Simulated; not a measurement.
## MgTl (Pm-3m), a sublattice moved along a line

All numbers below come from an electronic-structure code, DFT r2SCAN, scalar-relativistic, plane waves, PAW. Settings: plane waves to 500 eV, k-mesh 14×14×14 (Γ-centred), Gaussian smearing 0.15 eV. Spin–orbit coupling is left out, which can shift energies with elements as heavy as these. No spin polarisation. Energies are free energies at this smearing, counted from the undisturbed cell; pressure is positive in compression.

The starting cell (as given, not relaxed at this level; it stands at -0.2 GPa, and it needn't be the usual structure):

```
Mg Tl
1.0
     3.63500    0.00000    0.00000
     0.00000    3.63500    0.00000
     0.00000    0.00000    3.63500
Mg Tl
1 1
Direct
  0.00000 0.00000 0.00000
  0.50000 0.50000 0.50000
```

Every Tl atom is moved by x along the Cartesian unit vector (-0.577, -0.577, -0.577); the cell and all other atoms stay fixed. The cell is metallic on the mesh throughout.

| x (Å) | ΔE (meV/cell) | force along x on the moved atoms (eV/Å) | pressure (GPa) |
| --- | --- | --- | --- |
| -0.1000 | 8.9 | 0.18 | -0.1 |
| -0.0500 | 2.2 | 0.09 | -0.2 |
| 0.0000 | 0.0 | 0.00 | -0.2 |
| 0.0250 | 0.6 | -0.04 | -0.2 |
| 0.0750 | 5.0 | -0.13 | -0.1 |
| 0.0875 | 6.8 | -0.16 | -0.1 |

By symmetry 0.1000 repeats -0.1000, -0.0750 repeats 0.0750, 0.0500 repeats -0.0500, -0.0250 repeats 0.0250 in energy, with the opposite slope along the path.

Time and hardware: 6 of the runs behind this (r2SCAN single point; inputs of 2 atoms) needed 18 to 52 s of wall time each (median 52 s), on one thread of Arm Neoverse V1. Launch command: `dft run input.yaml --threads 1 --pin off --max-ram 2560MiB --backend cpu --events-out ev --progress --plain --runs-dir out`. The hosts were shared with other jobs. The program was a development build.
